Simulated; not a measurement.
**GaAs: a vibration from a frozen displacement**

The calculation used an electronic-structure code, DFT PBE, scalar-relativistic, plane waves, PAW. Cutoff 420 eV, Γ-centred 10×10×10 k-points, Gaussian smearing of 0.03 eV. No spin polarisation. Energies are free energies at this smearing, counted from the undisturbed cell; pressure is positive in compression.

The starting cell (relaxed at this level):

```
Ga As
1.0
     0.00000    2.87269    2.87269
     2.87269    0.00000    2.87269
     2.87269    2.87269    0.00000
Ga As
1 1
Cartesian
  0.0000 0.0000 0.0000
  4.3090 4.3090 4.3090
```

Every Ga atom is moved by x along the Cartesian unit vector (0.000, 0.000, 1.000); the cell and all other atoms stay fixed. The cell's volume is 47.41 Å³; the moved atoms weigh 69.723 u together and the others 74.922 u. Some rows repeat others by symmetry and weren't run.

| x (Å) | ΔE (meV/cell) | total force on the moved atoms along the move (eV/Å) | pressure (GPa) |
| --- | --- | --- | --- |
| -0.5000 | 947.39 | 3.3777 | 5.9916 |
| -0.4375 | 743.85 | 3.1320 | 4.7149 |
| -0.3750 | 558.02 | 2.8040 | 3.5388 |
| -0.3125 | 394.50 | 2.4211 | 2.4884 |
| -0.2500 | 256.09 | 1.9999 | 1.5991 |
| -0.1875 | 145.53 | 1.5326 | 0.9232 |
| -0.1250 | 65.12 | 1.0362 | 0.4346 |
| -0.0625 | 16.39 | 0.5221 | 0.1205 |
| 0.0000 | 0.00 | 0.0000 | -0.0082 |
| 0.0625 | 16.39 | -0.5221 | 0.1205 |
| 0.1250 | 65.12 | -1.0362 | 0.4346 |
| 0.1875 | 145.53 | -1.5326 | 0.9232 |
| 0.2500 | 256.09 | -1.9999 | 1.5991 |
| 0.3125 | 394.50 | -2.4211 | 2.4884 |
| 0.3750 | 558.02 | -2.8040 | 3.5388 |
| 0.4375 | 743.85 | -3.1320 | 4.7149 |
| 0.5000 | 947.39 | -3.3777 | 5.9916 |

Task: What frequency belongs to this motion?

Result: The force constant is k = −dF/dx = 8.354 eV/Å², from the parabola through x = -0.0625, 0 and 0.0625. In every cell the moved atoms swing against the rest, so the mass is μ = m₁m₂/(m₁ + m₂) = 36.114 u, and ν̃ = 521.5 cm⁻¹ × √(|k|/μ) = 251 cm⁻¹. To first order in x, and within 1 %, the force on every atom lies along the move and, within each of the two groups, in proportion to the atom's mass, so this is itself a mode at the zone centre of this cell, taken without macroscopic field (the transverse frequency in a polar insulator).

Task: How far does the harmonic law reach?

Result: At x = -0.500 Å, kx²/2 = 1044.20 meV against the computed 947.39 meV (-9.3 %): the well softens in this direction at large amplitude.

Task: The pressure changes with x². What does that say about the frequency under compression?

Result: With E = k(V)x²/2, k ∝ V^(−2γ) and x scaling with the cell as V^(1/3), P − P0 = −∂E/∂V = (2γ − 2/3) ΔE/V. At x = 0.1250 Å, V(P − P0) = 47.41 × 0.44285 / 160.2 eV = 131.05 meV and ΔE = 65.12 meV, so γ = 1/3 + V(P − P0)/(2ΔE) = 1.34. This is the Grüneisen parameter of the motion under uniform scaling of the cell: shrinking the cell evenly by 1 % in volume raises the frequency by about 1.34 %.

The gap closes along the scan, which can put kinks into the curve.

The 251 cm⁻¹ belongs to the transverse optical mode of GaAs, in which the two sublattices move against each other and stretch and bend the covalent sp³ bonds. It lies somewhat below the measured frequency. The likely cause is PBE's tendency to underbind: the relaxed lattice is larger than the real one, and with a positive Grüneisen parameter of 1.34 a larger cell means a softer mode.

The well is even in x because a move along a cube axis shortens two of the four Ga–As bonds and lengthens the other two equally, and the opposite move only exchanges the pairs. Odd terms therefore cancel by symmetry, and the softening comes from quartic and higher even terms. It probably reflects the loss of orbital overlap in the stretched bonds, which outweighs the growing repulsion in the shortened ones. The symmetric curve doesn't mean that cubic anharmonicity is absent from GaAs: a displacement along a bond would make the two directions inequivalent and reveal it.

Time and hardware: 9 of the runs behind this (PBE single point; inputs of 2 atoms) needed 2.8 to 12 s of wall time each (median 9.1 s), on one thread of Intel Xeon Platinum 8375C (Ice Lake). Launch command: `dft run input.yaml --threads 1 --pin off --max-ram 2560MiB --backend cpu --events-out ev --progress --plain --runs-dir out`. The hosts were shared with other jobs. The program was a development build.
